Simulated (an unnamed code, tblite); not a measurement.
## A script for BaAg₂GeSe₄ (GFN2-xTB)

These are simulated results from tblite 0.8.0, not measurements. The cell began as a measured structure and was relaxed with r2SCAN in plane waves (unnamed code). All runs are without spin polarisation.

It is orthorhombic, I222 (No. 23); conventional cell a = 7.043 Å, b = 7.398 Å, c = 8.330 Å, 27.13 Å³ an atom. Ba is surrounded by 8 Se at 3.42–3.44 Å; Ag is surrounded by 4 Se at 2.58–2.97 Å; Ge is surrounded by 4 Se at 2.37 Å; Se is surrounded by 1 Ge at 2.37 Å and 2 Ag at 2.58–2.97 Å and 2 Ba at 3.42–3.44 Å.

tblite solves periodic systems at the zone centre alone, so the script builds a cluster of 2×2×1 conventional cells (64 atoms), which folds in a coarse mesh of k points.

run.py reads:

```python
import json
from ase import Atoms
from ase.build import make_supercell
from ase.units import Bohr, GPa, Hartree
from tblite.interface import Calculator

atoms = Atoms(['Ba', 'Ag', 'Ag', 'Ge', 'Se', 'Se', 'Se', 'Se'],
              cell=[[-3.5216387, 3.6992443, 4.16506145], [3.5216387, -3.6992443, 4.16506145], [3.5216387, 3.6992443, -4.16506145]],
              scaled_positions=[[0.0, 0.0, 0.0], [0.682510476, 0.182510476, 0.5], [0.317489524, 0.817489524, 0.5], [0.5, 0.5, 0.0], [0.850296816, 0.854942919, 0.380977998], [0.47396492, 0.469318818, 0.619022002], [0.149703184, 0.530681182, 0.004646102], [0.52603508, 0.145057081, 0.995353898]],
              pbc=True)
cluster = make_supercell(atoms, [[0, 2, 2], [2, 0, 2], [1, 1, 0]])
calc = Calculator('GFN2-xTB', cluster.numbers, cluster.positions / Bohr, lattice=cluster.cell[:] / Bohr, periodic=cluster.pbc)
calc.set('temperature', 0.02 / Hartree)
calc.set('max-iter', 150)
res = calc.singlepoint()
levels = res.get('orbital-energies') * Hartree
nv = round(res.get('orbital-occupations').sum() / 2)
cells = len(cluster) // len(atoms)
out = {'energy_per_cell': res.get('energy') * Hartree / cells, 'homo': levels[nv - 1], 'lumo': levels[nv],
       'stress': (-res.get('virial') * Hartree / cluster.get_volume() / GPa).tolist(), 'charges': res.get('charges')[:len(atoms)].tolist(), 'electrons': 2 * nv / cells}
json.dump(out, open('results.json', 'w'))
for key, value in out.items():
    print(key, value)
```

Command: `python run.py`.

The log:

```
------------------------------------------------------------
  cycle        total energy    energy error   density error
------------------------------------------------------------
      1     -181.6110864127  -1.8190839E+02   5.9211024E-01
      2     -176.1371218528   5.4739646E+00   9.8175662E-01
      3     -185.9052529625  -9.7681311E+00   5.8004136E-01
      4     -62.96452317020   1.2294073E+02   9.2089068E-01
      5     -186.2963006913  -1.2333178E+02   1.9675464E-01
      6     -186.5964791823  -3.0017849E-01   1.2975962E-01
      7     -186.9185182092  -3.2203903E-01   1.0131449E-01
      8     -186.8101348207   1.0838339E-01   8.7498184E-02
      9     -186.8011296481   9.0051726E-03   9.3003468E-02
     10     -186.7743075529   2.6822095E-02   7.5655247E-02
     11     -186.9347573979  -1.6044985E-01   5.1605610E-02
     12     -186.9430583430  -8.3009451E-03   4.7126515E-02
     13     -186.9545269042  -1.1468561E-02   4.0969625E-02
     14     -186.9545801443  -5.3240144E-05   4.1431678E-02
     15     -186.9531006522   1.4794921E-03   4.2347818E-02
     16     -186.9472218405   5.8788117E-03   2.5557490E-02
     17     -186.9538565685  -6.6347279E-03   2.2318234E-02
     18     -186.9583982132  -4.5416447E-03   2.0321994E-02
     19     -186.9575430633   8.5514983E-04   1.8834610E-02
     20     -186.9605716642  -3.0286009E-03   1.5534886E-02
     21     -186.9654107565  -4.8390923E-03   1.0945625E-02
     22     -186.9641248878   1.2858687E-03   9.4805996E-03
     23     -186.9653501609  -1.2252731E-03   6.9756446E-03
     24     -186.9653185250   3.1635945E-05   7.0188665E-03
     25     -186.9648376868   4.8083820E-04   6.1085205E-03
     26     -186.9654752401  -6.3755329E-04   4.8301972E-03
     27     -186.9657478966  -2.7265651E-04   4.2394106E-03
     28     -186.9654011448   3.4675181E-04   4.6493679E-03
     29     -186.9650525536   3.4859117E-04   4.7729339E-03
     30     -186.9657640736  -7.1151996E-04   3.8092765E-03
     31     -186.9659461284  -1.8205482E-04   3.4713060E-03
     32     -186.9658256786   1.2044979E-04   3.7555125E-03
     33     -186.9664332297  -6.0755111E-04   2.1809809E-03
     34     -186.9665401196  -1.0688994E-04   1.4359590E-03
     35     -186.9665745896  -3.4469960E-05   1.1164324E-03
     36     -186.9665926707  -1.8081070E-05   8.8719948E-04
     37     -186.9665896648   3.0058922E-06   9.5075299E-04
     38     -186.9665970663  -7.4015494E-06   8.5963814E-04
     39     -186.9666027905  -5.7241532E-06   5.3632280E-04
     40     -186.9666056858  -2.8953011E-06   2.8452180E-04
     41     -186.9666062773  -5.9149414E-07   2.7157729E-04
     42     -186.9666055165   7.6075335E-07   2.6387119E-04
     43     -186.9666075147  -1.9982286E-06   1.7837146E-04
     44     -186.9666082834  -7.6867013E-07   1.3297940E-04
     45     -186.9666082813   2.1153141E-09   1.3339790E-04
     46     -186.9666082435   3.7814914E-08   1.3931457E-04
     47     -186.9666081556   8.7882569E-08   1.1113830E-04
     48     -186.9666075873   5.6832695E-07   1.1248372E-04
     49     -186.9666076570  -6.9700576E-08   1.0685269E-04
     50     -186.9666071703   4.8663978E-07   1.3489167E-04
     51     -186.9666059499   1.2204607E-06   1.6036159E-04
     52     -186.9666069407  -9.9086697E-07   1.2403341E-04
     53     -186.9666064146   5.2611028E-07   1.4389563E-04
     54     -186.9666056831   7.3150161E-07   1.6324538E-04
     55     -186.9666080797  -2.3965412E-06   5.9904243E-05
     56     -186.9666082512  -1.7152252E-07   3.1416277E-05
     57     -186.9666082635  -1.2352245E-08   2.8109338E-05
     58     -186.9666082760  -1.2465136E-08   2.5504929E-05
     59     -186.9666082976  -2.1622071E-08   1.9336986E-05
------------------------------------------------------------

energy_per_cell -635.9525690066909
homo -9.648980228509954
lumo -9.265810222613421
stress [[2.833269736757945, 2.3102008588059168e-05, 4.743298414155914e-06], [2.310200858796323e-05, 1.7161651726351612, -1.3970277808975484e-05], [4.743298414094933e-06, -1.3970277809234801e-05, 0.5965353973104789]]
charges [0.8931822133638063, 0.11664054861498352, 0.1166518592165734, 0.4170807352189767, -0.38593377891087133, -0.38596511879158285, -0.38591369064987757, -0.38589936390427737]
electrons 52.0
```

The cycle table is in hartree for the whole cluster, and the lines after it are in eV (the energy for one cell). The printed stress is in GPa and positive in compression, and the pressure is its mean diagonal.

GFN2-xTB gives a gap of 0.38 eV. On the same cell, plane-wave PBE (unnamed code, 6×6×6 k points and the special points) gives a gap of 0.20 eV and r2SCAN a gap of 0.51 eV; on shared hosts these took about 95 and 200 core-seconds on the 8-atom cell. Spin-orbit coupling, left out in all these runs, can cut or reorder the gap by tenths of an eV, up to about 1 eV with Pb or Bi. xTB was fitted to molecules, so gaps, charges and pressures of solids can be far off, and the gap also depends on the size of the cluster.

The same script was run on cells scaled at fixed shape and fractional coordinates:

```json
{"volume (Å³/atom)": "23.87", "energy (meV/atom)": "97.3", "pressure (GPa, positive in compression)": "7.17", "gap (eV)": "0.37"}
{"volume (Å³/atom)": "25.50", "energy (meV/atom)": "28.7", "pressure (GPa, positive in compression)": "4.11", "gap (eV)": "0.39"}
{"volume (Å³/atom)": "27.13", "energy (meV/atom)": "0.0", "pressure (GPa, positive in compression)": "1.72", "gap (eV)": "0.38"}
{"volume (Å³/atom)": "28.76", "energy (meV/atom)": "-7.8", "pressure (GPa, positive in compression)": "-0.21", "gap (eV)": "0.36"}
{"volume (Å³/atom)": "30.39", "energy (meV/atom)": "2.3", "pressure (GPa, positive in compression)": "-1.73", "gap (eV)": "0.34"}
```

The pressure crosses zero near 28.6 Å³/atom, but the curve is too rough for a fit.

xTB was fitted mostly to molecules, and a small cluster samples few k points, so gaps, pressures and kinks along a curve can be far from a solid's.

Spin-orbit coupling is left out.
